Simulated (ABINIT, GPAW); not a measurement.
Given: the input of a run of GPAW 26.7.0 (ASE script) on CuCl2. Atoms were shifted at random by some hundredths of an Å from the given cell, which wasn't relaxed again for these runs. The cell comes from a database or a generator and needn't be the stable form of this composition.

run.py

```python
from ase import Atoms
from ase.dft.bandgap import bandgap
from ase.io import write
from ase.units import GPa
from gpaw import GPAW, PW, setup_paths

setup_paths.insert(0, '.')

atoms = Atoms(['Cu', 'Cl', 'Cl'],
              cell=[[4.520648, 0.0, 0.0],
                    [0.0, 4.520648, 0.0],
                    [0.0, 0.0, 4.317712]],
              scaled_positions=[[-0.00883, 0.000234, 0.010582],
                                [0.008682, 0.500054, 0.000023],
                                [0.507408, 0.00761, 0.000816]],
              pbc=True)

calc = GPAW(mode=PW(600),
            xc='PBEsol',
            kpts={'size': (6, 6, 6), 'gamma': True},
            occupations={'name': 'fermi-dirac', 'width': 0.05},
            nbands=25,
            convergence={'density': 1e-05, 'energy': 1e-05},
            maxiter=150,
            txt='gpaw.txt')
atoms.calc = calc
energy = atoms.get_potential_energy()
forces = atoms.get_forces()
stress = atoms.get_stress()
calc.write('gs.gpw')
write('result.traj', atoms)
print(f'Energy: {energy:.6f} eV')
print('Forces (eV/A):')
print(forces.round(4))
print('Stress (GPa):', (stress / GPa).round(3))
print('Fermi level:', round(calc.get_fermi_level(), 4), 'eV')
print(f'Gap: {bandgap(calc)[0]:.4f} eV, direct: {bandgap(calc, direct=True)[0]:.4f} eV')
```

Potentials or basis: PAW data sets generated in the run's folder for this functional, pw.

The run is started by

```sh
$ gpaw-setup -f PBEsol Cl Cu
$ OMP_NUM_THREADS=1 python run.py
```

Question: Set up the same calculation for ABINIT 10.8.3 (patched build). Potentials or basis there: PseudoDojo NC SR PBEsol v0.4.1 standard, cutoff 1252 eV.

Answer: As run (cutoffs and basis follow the program's own potentials, and thresholds, step limits or extra output files can differ):

run.abi

```
# Pseudopotentials
pp_dirpath "./"
pseudos "Cu.upf, Cl.upf"

# Structure
acell 3*1.0 Angstrom
rprim
     4.5206480000     0.0000000000     0.0000000000
     0.0000000000     4.5206480000     0.0000000000
     0.0000000000     0.0000000000     4.3177120000
ntypat 2
znucl 29 17
natom 3
typat 1 2 2
xred
    -0.0088300000     0.0002340000     0.0105820000
     0.0086820000     0.5000540000     0.0000230000
     0.5074080000     0.0076100000     0.0008160000
chkprim 0
chksymtnons 0
tolsym 1.0e-6

# Plane-wave basis
ecut 46.0

# k points
kptopt 1
ngkpt 6 6 6
nshiftk 1
shiftk 0.0 0.0 0.0

# Exchange and correlation
ixc -116133

# Bands and occupations
nband 21
occopt 3
tsmear 0.00183747

# SCF cycle
nstep 100
tolvrs 1.0e-10

# Output
iomode 3
prtwf 0
prteig 0
prtebands 0
enunit 2
prtvol 2
prtden 1
prtvha 1
prtvclmb 1
prtpot 1
prtelf 1
```

Potentials or basis: PseudoDojo NC SR PBEsol v0.4.1 standard.

Run with:

```bash
$ abinit run.abi > log 2>&1
```

Both were run:

|  | GPAW | ABINIT |
| --- | --- | --- |
| Pressure | -1.1 GPa | -1.5 GPa |
| Largest force | 0.583 eV/Å | 0.526 eV/Å |

The potentials hold 25 and 33 valence electrons a cell.

Pressure is positive in compression.

Wall-clock times with 3 atoms in the input: PBEsol single point in GPAW, 2.4 min on one thread of Arm Neoverse V2. The hosts were shared, so the times are rough.
